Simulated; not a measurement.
ZnSnO₃ (R3c) from a database of computed structures was relaxed with 3 functionals, cell and atoms free, the symmetry of the start kept (meshes: PBE 6×6×6, r2SCAN 6×6×6, PBEsol 6×6×6). (Simulation; spin polarisation is off.)

The r2SCAN result:
```yaml
crystal:
  lattice:
    - [2.63486, 1.52124, 4.67365]
    - [-2.63486, 1.52124, 4.67365]
    - [0.00000, -3.04247, 4.67365]
  atoms:
    - { symbol: Zn, position: [0.28361, 0.28361, 0.28361] }
    - { symbol: Zn, position: [0.78361, 0.78361, 0.78361] }
    - { symbol: Sn, position: [0.00147, 0.00147, 0.00147] }
    - { symbol: Sn, position: [0.50147, 0.50147, 0.50147] }
    - { symbol: O, position: [0.89235, 0.21419, 0.60697] }
    - { symbol: O, position: [0.60697, 0.89235, 0.21419] }
    - { symbol: O, position: [0.21419, 0.60697, 0.89235] }
    - { symbol: O, position: [0.10697, 0.71419, 0.39235] }
    - { symbol: O, position: [0.71419, 0.39235, 0.10697] }
    - { symbol: O, position: [0.39235, 0.10697, 0.71419] }
```

Space group R3c (No. 161), trigonal; conventional cell a = 5.270 Å, c = 14.021 Å, 11.24 Å³ an atom. Around Zn lie 6 O at 1.99–2.33 Å; around Sn lie 6 O at 2.04–2.10 Å; around O lie 2 Zn at 1.99–2.33 Å and 2 Sn at 2.04–2.10 Å.

Question: How does the cell change with PBE?

Answer: a = 5.342 Å, c = 14.210 Å; the volume differs by +4.2 % from r2SCAN's. Zn is surrounded by 6 O at 2.02–2.36 Å; Sn is surrounded by 6 O at 2.07–2.13 Å; O is surrounded by 2 Zn at 2.02–2.36 Å and 2 Sn at 2.07–2.13 Å.

Question: How does the cell change with PBEsol?

Answer: a = 5.278 Å, c = 14.010 Å; the volume differs by +0.2 % from r2SCAN's. Zn has 6 O at 1.99–2.31 Å; Sn has 6 O at 2.05–2.11 Å; O has 2 Zn at 1.99–2.31 Å and 2 Sn at 2.05–2.11 Å.

Question: Held at the r2SCAN cell, what mean stress does PBE find, and does its sign point to its own minimum?

Answer: Yes. PBE +7.69 GPa, and its relaxed volume is +4.2 % from r2SCAN's. Compression counts positive, so a positive stress asks for a larger cell.

Wall times with 10 atoms in the input: PBE band structure, 22 s; PBEsol relaxation, 1.8 min; PBE relaxation, 2 min; r2SCAN relaxation, 3.1 min. They ran on 4 threads of Intel Xeon at 2.5 GHz (Skylake/Cascade Lake). Launch command: `dft run input.yaml --threads 4 --pin off --max-ram 6451MiB --backend cpu --events-out ev --progress --plain --runs-dir out`. The times give a sense of scale, and aren't a controlled comparison. The hosts were shared, and the program was a development build.
